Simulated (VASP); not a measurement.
# TiAu under changes of volume

One of the cells (17.572 Å³/atom); the others are scaled copies at fixed shape and fractional positions:

```
CELL_PARAMETERS angstrom
3.27555 0.00000 0.00000
0.00000 3.27555 0.00000
0.00000 0.00000 3.27555
ATOMIC_POSITIONS crystal
Au 0.00000 0.00000 0.00000
Ti 0.50000 0.50000 0.50000
```

Measurements of this composition are mostly on another form, of space group No. 51.

```yaml
Program: VASP 6.6.1
Functional: PBEsol
Potentials_or_basis: VASP PAW PBE potentials, release 64 (Au, Ti_sv)
Cutoff: 520 eV
k_mesh: 8 × 8 × 8
Occupations: fermi-dirac, width 0.05 eV
Spin: no spin polarisation
```

| volume (Å³/atom) | energy over the lowest point (meV/atom) | pressure (GPa) |
| --- | --- | --- |
| 16.194 | ? | ? |
| 16.538 | 0.00 | 0.9 |
| 16.883 | 1.52 | -2.3 |
| 17.572 | 23.35 | -7.7 |
| 17.917 | 42.29 | -9.9 |
| 18.261 | 65.75 | -11.9 |

Question: What does the run at 16.194 Å³/atom give?

Answer: Energy over the lowest point 5.81 meV/atom; pressure 4.6 GPa.

Worked out: A Birch-Murnaghan fit of order 3 (a polynomial in V^(-2/3)) to the other rows has its minimum at 16.63 Å³/atom with B0 = V·E''(V) = 159 GPa and B' = 4.7. It gives 5.78 meV/atom at 16.194 Å³/atom, against the run's 5.81, and -dE/dV = 4.5 GPa, against 4.6.

Energies are extrapolated to zero smearing.

Caveats: the PAW data sets were made with another functional, which shifts forces and pressure a little.

Time and hardware: 6 timed runs behind this (PBEsol equation of state; inputs of 2 atoms) took 16 to 39 s of wall time each (median 17 s), on one MPI rank of Intel Xeon Platinum 8175M (Skylake/Cascade Lake). Launch command: `mpirun -np 1 vasp_std > vasp.out`. The hosts were shared with other jobs, which can slow a run.
